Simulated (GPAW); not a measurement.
# CsAu (Pm-3m) in GPAW: reference runs

Reference runs on CsAu: the cell as given and a disturbed copy.

Everything below comes from runs of GPAW 26.7.0. Logs are shortened: lines on timing, memory, paths and dates and some standing lists are left out, and cuts for length are marked. The log counts tension as positive stress, the text compression.

### 1 The structure

It takes space group Pm-3m (No. 221, cubic). The conventional cell has a = 4.258 Å, b = 4.258 Å, c = 4.258 Å, α = 90.00°, β = 90.00°, γ = 90.00°. Au (site symmetry m-3m) is surrounded by 8 Cs at 3.69 Å. Cs (site symmetry m-3m) is surrounded by 8 Au at 3.69 Å.

### 2 Single point, PBEsol

run.py reads:

```python
from ase import Atoms
from ase.dft.bandgap import bandgap
from ase.io import write
from ase.units import Bohr, GPa
from gpaw import GPAW, PW, setup_paths
from gpaw.elf import elf_from_dft_calculation

setup_paths.insert(0, '.')

atoms = Atoms(['Au', 'Cs'],
              cell=[[4.258, 0.0, 0.0],
                    [0.0, 4.258, 0.0],
                    [0.0, 0.0, 4.258]],
              scaled_positions=[[0.0, 0.0, 0.0],
                                [0.5, 0.5, 0.5]],
              pbc=True)

calc = GPAW(mode=PW(600),
            xc='PBEsol',
            kpts={'size': (6, 6, 6), 'gamma': True},
            occupations={'name': 'fermi-dirac', 'width': 0.05},
            nbands=20,
            convergence={'density': 1e-05, 'energy': 1e-05},
            maxiter=150,
            txt='gpaw.txt')
atoms.calc = calc
energy = atoms.get_potential_energy()
forces = atoms.get_forces()
stress = atoms.get_stress()
calc.write('gs.gpw')
write('result.traj', atoms)
print(f'Energy: {energy:.6f} eV')
print('Forces (eV/A):')
print(forces.round(4))
print('Stress (GPa):', (stress / GPa).round(3))
print('Fermi level:', round(calc.get_fermi_level(), 4), 'eV')
print(f'Gap: {bandgap(calc)[0]:.4f} eV, direct: {bandgap(calc, direct=True)[0]:.4f} eV')

# fields on the real-space grid
write('density.cube', atoms, data=calc.get_pseudo_density() * Bohr**3)
write('potential.cube', atoms, data=calc.get_electrostatic_potential())
write('elf.cube', atoms, data=elf_from_dft_calculation(calc).data)
```

Potentials or basis: PAW data sets generated in the run's folder for this functional, pw.

On the command line:

```sh
$ gpaw-setup -f PBEsol Au Cs
$ OMP_NUM_THREADS=1 python run.py
```

gpaw.txt:

```text
__  _  _
 | _ |_)|_||  |
 |__||  | ||/\| - 26.7.0

Input parameters:
  mode=PW(ecut=600.0),
  convergence={'density': 1e-05, 'energy': 1e-05},
  kpts=MonkhorstPack(size=(6, 6, 6), gamma=True),
  maxiter=150,
  nbands=20,
  occupations=Occupations(name='fermi-dirac', width=0.05),
  xc=XC(name='PBEsol')

Diagonalizing LCAO Hamiltonian
Converting LCAO to pw mode
    .---------.
   /|         |
  / |         |
 *  |         |
 |  |  Cs     |
 |  .---------.
 | /         /
 |/         /
 Au--------*

Atoms  # Å, Bohr magnetons
|   | symbol |        x |        y |        z |    initial magnetic moments |
|---|--------|----------|----------|----------|-----------------------------|
| 0 |     Au | 0.000000 | 0.000000 | 0.000000 | ( 0.0000,  0.0000,  0.0000) |
| 1 |     Cs | 2.129000 | 2.129000 | 2.129000 | ( 0.0000,  0.0000,  0.0000) |

Unit cell  # Å
| periodic |        x |        y |        z |  lengths |    angles |
|----------|----------|----------|----------|----------|-----------|
|      yes | 4.258000 | 0.000000 | 0.000000 | 4.258000 | 90.000000 |
|      yes | 0.000000 | 4.258000 | 0.000000 | 4.258000 | 90.000000 |
|      yes | 0.000000 | 0.000000 | 4.258000 | 4.258000 | 90.000000 |

Number of symmetries: 48
Symmetry operations  # r_c * U_cc + t_c -> r_c
|    | kind |            matrix            |
|----|------|------------------------------|
|  0 |  E   |  1, 0, 0,  0, 1, 0,  0, 0, 1 |
|  1 |  σ   |  1, 0, 0,  0, 1, 0,  0, 0,-1 |
|  2 |  σ   |  1, 0, 0,  0, 0, 1,  0, 1, 0 |
|  3 |  C4  |  1, 0, 0,  0, 0, 1,  0,-1, 0 |
|  4 |  C4  |  1, 0, 0,  0, 0,-1,  0, 1, 0 |
|  5 |  σ   |  1, 0, 0,  0, 0,-1,  0,-1, 0 |
|  6 |  σ   |  1, 0, 0,  0,-1, 0,  0, 0, 1 |
|  7 |  C2  |  1, 0, 0,  0,-1, 0,  0, 0,-1 |
|  8 |  σ   |  0, 1, 0,  1, 0, 0,  0, 0, 1 |
|  9 |  C2  |  0, 1, 0,  1, 0, 0,  0, 0,-1 |
| 10 |  C3  |  0, 1, 0,  0, 0, 1,  1, 0, 0 |
| 11 |  S6  |  0, 1, 0,  0, 0, 1, -1, 0, 0 |
| 12 |  S6  |  0, 1, 0,  0, 0,-1,  1, 0, 0 |
| 13 |  C3  |  0, 1, 0,  0, 0,-1, -1, 0, 0 |
| 14 |  C4  |  0, 1, 0, -1, 0, 0,  0, 0, 1 |
| 15 |  S4  |  0, 1, 0, -1, 0, 0,  0, 0,-1 |
| 16 |  C3  |  0, 0, 1,  1, 0, 0,  0, 1, 0 |
| 17 |  S6  |  0, 0, 1,  1, 0, 0,  0,-1, 0 |
| 18 |  σ   |  0, 0, 1,  0, 1, 0,  1, 0, 0 |
| 19 |  C4  |  0, 0, 1,  0, 1, 0, -1, 0, 0 |
| 20 |  C2  |  0, 0, 1,  0,-1, 0,  1, 0, 0 |
| 21 |  S4  |  0, 0, 1,  0,-1, 0, -1, 0, 0 |
| 22 |  S6  |  0, 0, 1, -1, 0, 0,  0, 1, 0 |
| 23 |  C3  |  0, 0, 1, -1, 0, 0,  0,-1, 0 |
| 24 |  S6  |  0, 0,-1,  1, 0, 0,  0, 1, 0 |
| 25 |  C3  |  0, 0,-1,  1, 0, 0,  0,-1, 0 |
| 26 |  C4  |  0, 0,-1,  0, 1, 0,  1, 0, 0 |
| 27 |  σ   |  0, 0,-1,  0, 1, 0, -1, 0, 0 |
| 28 |  S4  |  0, 0,-1,  0,-1, 0,  1, 0, 0 |
| 29 |  C2  |  0, 0,-1,  0,-1, 0, -1, 0, 0 |
| 30 |  C3  |  0, 0,-1, -1, 0, 0,  0, 1, 0 |
| 31 |  S6  |  0, 0,-1, -1, 0, 0,  0,-1, 0 |
| 32 |  C4  |  0,-1, 0,  1, 0, 0,  0, 0, 1 |
| 33 |  S4  |  0,-1, 0,  1, 0, 0,  0, 0,-1 |
| 34 |  S6  |  0,-1, 0,  0, 0, 1,  1, 0, 0 |
| 35 |  C3  |  0,-1, 0,  0, 0, 1, -1, 0, 0 |
| 36 |  C3  |  0,-1, 0,  0, 0,-1,  1, 0, 0 |
| 37 |  S6  |  0,-1, 0,  0, 0,-1, -1, 0, 0 |
| 38 |  σ   |  0,-1, 0, -1, 0, 0,  0, 0, 1 |
| 39 |  C2  |  0,-1, 0, -1, 0, 0,  0, 0,-1 |
| 40 |  σ   | -1, 0, 0,  0, 1, 0,  0, 0, 1 |
| 41 |  C2  | -1, 0, 0,  0, 1, 0,  0, 0,-1 |
| 42 |  C2  | -1, 0, 0,  0, 0, 1,  0, 1, 0 |
| 43 |  S4  | -1, 0, 0,  0, 0, 1,  0,-1, 0 |
| 44 |  S4  | -1, 0, 0,  0, 0,-1,  0, 1, 0 |
| 45 |  C2  | -1, 0, 0,  0, 0,-1,  0,-1, 0 |
| 46 |  C2  | -1, 0, 0,  0,-1, 0,  0, 0, 1 |
| 47 |  i   | -1, 0, 0,  0,-1, 0,  0, 0,-1 |

BZ-sampling:
  Number of BZ points: 216
  Number of IBZ points: 20

  Monkhorst-Pack size: [6, 6, 6]
  Monkhorst-Pack shift: [0.08333333333333333, 0.08333333333333333, 0.08333333333333333]

K-points  # in reciprocal-cell coordinates
|     |                                coordinates |     weight |
|-----|--------------------------------------------|------------|
|   0 | (  0.00000000,   0.00000000,   0.00000000) | 0.00462963 |
|   1 | (  0.16666667,   0.00000000,   0.00000000) | 0.02777778 |
|   2 | (  0.16666667,   0.16666667,   0.00000000) | 0.05555556 |
|   3 | (  0.16666667,   0.16666667,   0.16666667) | 0.03703704 |
|   4 | (  0.33333333,   0.00000000,   0.00000000) | 0.02777778 |
|   5 | (  0.33333333,   0.16666667,   0.00000000) | 0.11111111 |
|   6 | (  0.33333333,   0.16666667,   0.16666667) | 0.11111111 |
|   7 | (  0.33333333,   0.33333333,   0.00000000) | 0.05555556 |
|   8 | (  0.33333333,   0.33333333,   0.16666667) | 0.11111111 |
|   9 | (  0.33333333,   0.33333333,   0.33333333) | 0.03703704 |
| ... |                                            |            |
|  19 | (  0.50000000,   0.50000000,   0.50000000) | 0.00462963 |

Plane wave coefficients: 2601
Cutoff: 600.0 eV

Spin-components: 1 (collinear spins)
Bands:           20
Projectors:      11
Spin-degeneracy: 2
Datatype:        complex128

Parallelization:
  kpt:    1
  domain: 1
  band:   1

Density:
  Valence electrons: 20.0
  Components: 1
  Grid points: [25 25 25]
  Charge: 0.0  # |e|

Potential:
  Grid points: [25 25 25]

species:
  Au:
    name:    Gold
    Z:       79.0
    valence: 11
    core:    68
    charge:  0.0  # [|e|]
    compensation charges:
      type: gauss
      rc: 0.42  # [Å]
      lmax: 2
    cutoffs:
      filter: 2.33  # [Å]
      core: 2.81  # [Å]
    projectors
    | kind |    occ | energy [eV] | rcut [Å] |
    |------|--------|-------------|----------|
    |   6s |  1.000 |      -5.766 |    1.323 |
    |   6p |  0.000 |      -0.708 |    1.323 |
    |   5d | 10.000 |      -6.915 |    1.323 |
    |    s |        |      21.446 |    1.323 |
    |    p |        |      26.504 |    1.323 |
    |    d |        |      20.296 |    1.323 |

    Using partial waves for Au as LCAO basis

  Cs:
    name:    Caesium
    Z:       55.0
    valence: 9
    core:    46
    charge:  0.0  # [|e|]
    compensation charges:
      type: gauss
      rc: 0.33  # [Å]
      lmax: 2
    cutoffs:
      filter: 2.06  # [Å]
      core: 2.51  # [Å]
    projectors
    | kind |    occ | energy [eV] | rcut [Å] |
    |------|--------|-------------|----------|
    |   5s |  2.000 |     -26.762 |    1.164 |
    |   6s |  1.000 |      -2.083 |    1.164 |
    |   5p |  6.000 |     -13.550 |    1.058 |
    |    p |        |      13.661 |    1.058 |
    |    d |        |       0.000 |    1.058 |

    Using partial waves for Cs as LCAO basis

Reference energy: -728170.725175  # eV

eigensolver:
  PPCG
  Converge bands: occupied
  niter=2

density mixing:
  MSR1-Mixer
  Pratt-step length: 0.05
  Maximum mixing coefficient: 0.75
  Old densities: 10
  SVD Regularization: 0.005
  Good broyden scale: 1.0
  Trust region scale: 1.0
  Backstep threshold: 4.0
  History deletion threshold: 6.0
  Fourier metric: weight=20.0, sigma=0.015

occupation numbers:
  Fermi-Dirac:
    width: 0.0500  # eV

poisson solver:
  ecut: 4800.0  # eV

xc functional:
  name: PBEsol with 2 nearest neighbor stencil

convergence criteria:
- Maximum integral of absolute [dens]ity change: 1e-05 electrons / valence electron
- Maximum [total energy] change in last 3 cyles: 1e-05 eV / valence electron
- Maximum integral of absolute [eigenst]ate change: 4e-08 eV^2 / valence electron
maximum number of iterations: 150

SCF iterations
|iter     | |      energy | eigst |  dens |
|---------|-|-------------|-------|-------|
|iter:   1| |   -5.485722 | -0.40 |       |
|iter:   2| |   -5.428668 | -2.74 | -1.20 |
|iter:   3| |   -5.124008 | -1.97 | -1.24 |
|iter:   4| |   -5.116292 | -3.53 | -1.96 |
|iter:   5| |   -5.115547 | -4.17 | -2.23 |
|iter:   6| |   -5.115528 | -4.71 | -2.66 |
|iter:   7| |   -5.115538c| -6.04 | -3.36 |
|iter:   8| |   -5.115540c| -7.06 | -3.91 |
|iter:   9| |   -5.115540c| -7.49c| -4.76 |
|iter:  10| |   -5.115540c| -8.28c| -5.38c|

Converged in 10 steps
Energy contributions relative to reference atoms: (reference = -728170.725175)

Energy contributions:
  Kinetic:          -9.408831
  Coulomb:           8.011714
  Zero:              0.079108
  External:          0.000000
  Xc:               -3.797528
  Entropy:          -0.000004
  Spinorbit:         0.000000
  ----------------------------
  Free energy:      -5.115541
  Extrapolated:     -5.115540

dipole moment: (-14.750395, -14.750395, -14.750395)  # |e|*Ang

Fermi level: 4.655
Eigenvalues  # (at kpt = [0.000, 0.000, 0.000])
| band index |      eig [eV] | occ [0-2] |
|------------|---------------|-----------|
|          0 |       -17.187 |     2.000 |
|        ... |               |           |
|          2 |        -3.754 |     2.000 |
|          3 |        -3.754 |     2.000 |
|          4 |         1.157 |     2.000 |
|          5 |         1.696 |     2.000 |
|          6 |         1.696 |     2.000 |
|          7 |         2.116 |     2.000 |
[... 8 lines left out ...]
|         16 |        12.481 |     0.000 |
|         17 |        12.481 |     0.000 |
|        ... |               |           |
|         19 |        16.290 |     0.000 |

Gap: 0.829 eV
Transition (v -> c):
  (s=0, k=19, n=9, [0.50, 0.50, 0.50]) -> (s=0, k=10, n=10, [0.50, 0.00, 0.00])
Direct/indirect transitions are different
Direct gap: 1.464 eV
Transition at: (s=0, k=19, n=9, [0.50, 0.50, 0.50])

Forces  # eV/Ang
|        x |        y |        z |
|----------|----------|----------|
|  0.00000 |  0.00000 |  0.00000 |  # Au   0
| -0.00000 | -0.00000 | -0.00000 |  # Cs   1

Stress tensor  # eV/Ang^3
|        x |        y |        z |
|----------|----------|----------|
| 0.004575 | 0.000000 | 0.000000 |
| 0.000000 | 0.004575 | 0.000000 |
| 0.000000 | 0.000000 | 0.004575 |

# Writing to gs.gpw (mode='')
```

Run time: 44 s. Hardware: 1 thread of Intel Xeon at 2.50GHz (Skylake/Cascade Lake), shared host; peak memory 0.17 GiB.

Results:

```yaml
Free_energy: -5.1155 eV
Pressure: -0.7 GPa
Band_gap_on_the_k_mesh: 0.83 eV, indirect (least direct gap 1.46 eV)
```

Caveat: with these Cu and Au data sets, volumes or pressures lay over 1.5 % or 2 GPa off other programs in two to four cells of ten; spin-orbit coupling is left out, which moves the levels of the heavy elements.

### 3 Single point, PBEsol (atoms moved at random, drawn with an rms of 0.05 Å)

run.py: that of step 2 with these lines changed.

```diff
@@ -3,5 +3,4 @@
 from ase.io import write
-from ase.units import Bohr, GPa
+from ase.units import GPa
 from gpaw import GPAW, PW, setup_paths
-from gpaw.elf import elf_from_dft_calculation
 
@@ -13,4 +12,4 @@
                     [0.0, 0.0, 4.258]],
-              scaled_positions=[[0.0, 0.0, 0.0],
-                                [0.5, 0.5, 0.5]],
+              scaled_positions=[[-0.009423, -0.004984, 0.003427],
+                                [0.501686, 0.505798, 0.489718]],
               pbc=True)
@@ -37,6 +36 @@
 print(f'Gap: {bandgap(calc)[0]:.4f} eV, direct: {bandgap(calc, direct=True)[0]:.4f} eV')
-
-# fields on the real-space grid
-write('density.cube', atoms, data=calc.get_pseudo_density() * Bohr**3)
-write('potential.cube', atoms, data=calc.get_electrostatic_potential())
-write('elf.cube', atoms, data=elf_from_dft_calculation(calc).data)
```

Potentials or basis: PAW data sets generated in the run's folder for this functional, pw.

On the command line:

```sh
$ gpaw-setup -f PBEsol Au Cs
$ OMP_NUM_THREADS=1 python run.py
```

gpaw.txt:

```text
__  _  _
 | _ |_)|_||  |
 |__||  | ||/\| - 26.7.0

Input parameters:
  mode=PW(ecut=600.0),
  convergence={'density': 1e-05, 'energy': 1e-05},
  kpts=MonkhorstPack(size=(6, 6, 6), gamma=True),
  maxiter=150,
  nbands=20,
  occupations=Occupations(name='fermi-dirac', width=0.05),
  xc=XC(name='PBEsol')

Diagonalizing LCAO Hamiltonian
Converting LCAO to pw mode
    .---------.
   /|         |
  / |         |
 *  |         |
 |  |   Cs    |
 |  .---------Au
 | /         /
 |/         /
 *---------*

Atoms  # Å, Bohr magnetons
|   | symbol |         x |         y |        z |    initial magnetic moments |
|---|--------|-----------|-----------|----------|-----------------------------|
| 0 |     Au | -0.040123 | -0.021222 | 0.014592 | ( 0.0000,  0.0000,  0.0000) |
| 1 |     Cs |  2.136179 |  2.153688 | 2.085219 | ( 0.0000,  0.0000,  0.0000) |

Unit cell  # Å
| periodic |        x |        y |        z |  lengths |    angles |
|----------|----------|----------|----------|----------|-----------|
[... 164 lines left out ...]
  Entropy:          -0.000003
  Spinorbit:         0.000000
  ----------------------------
  Free energy:      -5.112518
  Extrapolated:     -5.112516

dipole moment: (14.112886, 14.436151, -14.563783)  # |e|*Ang

Fermi level: 4.650
Eigenvalues  # (at kpt = [0.000, 0.000, 0.000])
| band index |      eig [eV] | occ [0-2] |
|------------|---------------|-----------|
|          0 |       -17.187 |     2.000 |
|        ... |               |           |
|          2 |        -3.754 |     2.000 |
|          3 |        -3.754 |     2.000 |
|          4 |         1.159 |     2.000 |
|          5 |         1.694 |     2.000 |
|          6 |         1.695 |     2.000 |
|          7 |         2.113 |     2.000 |
[... 8 lines left out ...]
|         16 |        12.476 |     0.000 |
|         17 |        12.486 |     0.000 |
|        ... |               |           |
|         19 |        16.295 |     0.000 |

Gap: 0.846 eV
Transition (v -> c):
  (s=0, k=111, n=9, [0.50, 0.50, 0.50]) -> (s=0, k=16, n=10, [0.00, 0.50, 0.00])
Direct/indirect transitions are different
Direct gap: 1.479 eV
Transition at: (s=0, k=111, n=9, [0.50, 0.50, 0.50])

Forces  # eV/Ang
|        x |        y |        z |
|----------|----------|----------|
|  0.03718 |  0.03609 | -0.04576 |  # Au   0
| -0.03719 | -0.03610 |  0.04577 |  # Cs   1

Stress tensor  # eV/Ang^3
|         x |         y |        z |
|-----------|-----------|----------|
|  0.004397 | -0.000099 | 0.000125 |
| -0.000099 |  0.004395 | 0.000121 |
|  0.000125 |  0.000121 | 0.004411 |

# Writing to gs.gpw (mode='')
```

It took 2.6 min on 1 thread of Intel Xeon at 2.50GHz (Skylake/Cascade Lake), shared host; peak memory 0.3 GiB.

What came out:

```
Free energy            : -5.1125 eV
Pressure               : -0.7 GPa
Largest force          : 0.069 eV/Å
Band gap on the k mesh : 0.85 eV, indirect (least direct gap 1.48 eV)
```

Forces on the atoms (eV/Å):
```
Au   0.037  0.036 -0.046
Cs  -0.037 -0.036  0.046
```

Caveat: with these Cu and Au data sets, volumes or pressures lay over 1.5 % or 2 GPa off other programs in two to four cells of ten; spin-orbit coupling is left out, which moves the levels of the heavy elements.
